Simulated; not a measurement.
**NbW under changes of volume**

One of the cells (16.911 Å³/atom); the others are scaled copies at fixed shape and fractional positions:

```
CELL_PARAMETERS angstrom
1.61743 -2.27363 0.00000
1.61743 2.27363 0.00000
0.00000 0.00000 4.59849
ATOMIC_POSITIONS crystal
W 0.50000 0.50000 0.50000
Nb 0.00000 0.00000 0.00000
```

The cell comes from a database or a generator and needn't be the stable form of this composition.

```yaml
Program: an electronic-structure code
Functional: r2SCAN
Potentials_or_basis: all-electron LAPW, scalar-relativistic
Cutoff: 273 eV (chosen from the basis error)
Basis_error_allowed: 0.001 eV/atom
k_mesh: 10 × 10 × 6
Occupations: fermi-dirac, width 0.05 eV
Spin: no spin polarisation
```

| volume (Å³/atom) | energy over the lowest point (meV/atom) | pressure (GPa) |
| --- | --- | --- |
| 15.896 | 35.35 | 14.3 |
| 16.234 | 11.83 | 8.2 |
| 16.572 | ? | ? |
| 16.911 | 0.00 | -2.1 |
| 17.249 | 9.38 | -6.5 |
| 17.587 | 27.64 | -10.5 |
| 17.925 | 53.94 | -14.2 |

Question: What does the run at 16.572 Å³/atom give?

Answer: Energy over the lowest point 0.46 meV/atom; pressure 2.8 GPa.

Worked out: A Birch-Murnaghan fit of order 3 (a polynomial in V^(-2/3)) to the other rows has its minimum at 16.76 Å³/atom with B0 = V·E''(V) = 242 GPa and B' = 4.1 at fixed shape and positions, which overstates the stiffness. It gives 0.45 meV/atom at 16.572 Å³/atom, against the run's 0.46, and -dE/dV = 2.7 GPa, against 2.8.

Energies are extrapolated to zero smearing.

The runs don't all hold the same shells in valence.

Run times: 7 timed runs behind this (r2SCAN single point; inputs of 2 atoms) needed 1.8 to 2 min of wall time each (median 2 min), on one thread of Intel Xeon at 2.5 GHz (Skylake/Cascade Lake). Launch command: `dft run input.yaml --threads 1 --pin off --max-ram 3072MiB --backend cpu --events-out ev --progress --plain --runs-dir out`. The hosts were shared, so the times are rough. The program was a development build.
